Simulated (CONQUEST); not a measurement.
GaP under changes of volume

One of the cells (20.240 Å³/atom); the others are scaled copies at fixed shape and fractional positions:

```xyz
4
Lattice="3.8541 0.0000 0.0000 0.0000 3.8541 0.0000 0.0000 0.0000 5.4505" Properties=species:S:1:pos:R:3 pbc="T T T"
Ga    0.0000    0.0000    0.0000
Ga    1.9270    1.9270    2.7252
P     0.0000    1.9270    1.3626
P     1.9270    0.0000    4.0879
```

```yaml
Program: CONQUEST 1.3
Functional: PBE
Potentials_or_basis: PseudoDojo NC PBE, DZP, grid of 36 × 36 × 60 points
k_mesh: 7 × 7 × 5
Occupations: fermi-dirac, width 0.05 eV
Spin: no spin polarisation
```

```tsv
volume (Å³/atom)	energy over the lowest point (meV/atom)	pressure (GPa)	gap on the mesh (eV)
19.026	57.72	9.9	1.43
19.431	35.81	7.6	1.47
19.836	?	?	?
20.240	8.28	3.4	1.54
20.645	2.14	1.6	1.58
21.050	0.00	0.2	1.55
21.455	1.39	-1.3	1.39
```

Problem. What does the run at 19.836 Å³/atom give?

Solution. Energy over the lowest point 19.44 meV/atom; pressure 5.5 GPa; gap on the mesh 1.51 eV.

Worked out: A Birch-Murnaghan fit of order 3 (a polynomial in V^(-2/3)) to the other rows has its minimum at 21.08 Å³/atom with B0 = V·E''(V) = 76 GPa and B' = 4.8. It gives 19.45 meV/atom at 19.836 Å³/atom, against the run's 19.44, and -dE/dV = 5.4 GPa, against 5.5. The gap follows no smooth curve through the other rows.

Energies are extrapolated to zero smearing.

Caveats: an odd mesh through Γ misses points on the zone boundary, where band edges often lie; the basis of atomic orbitals isn't converged, which shifts pressures, moduli and gaps; the run breaks the cell's symmetry a little (some runs). Spin-orbit coupling on Ga is left out.

Run times: 7 timed runs behind this (PBE equation of state) needed 46 to 56 s of wall time each (median 53 s), on one thread of Intel Xeon 6975P-C (Granite Rapids). Launch command: `Conquest`. The hosts were shared with other jobs, which can slow a run.
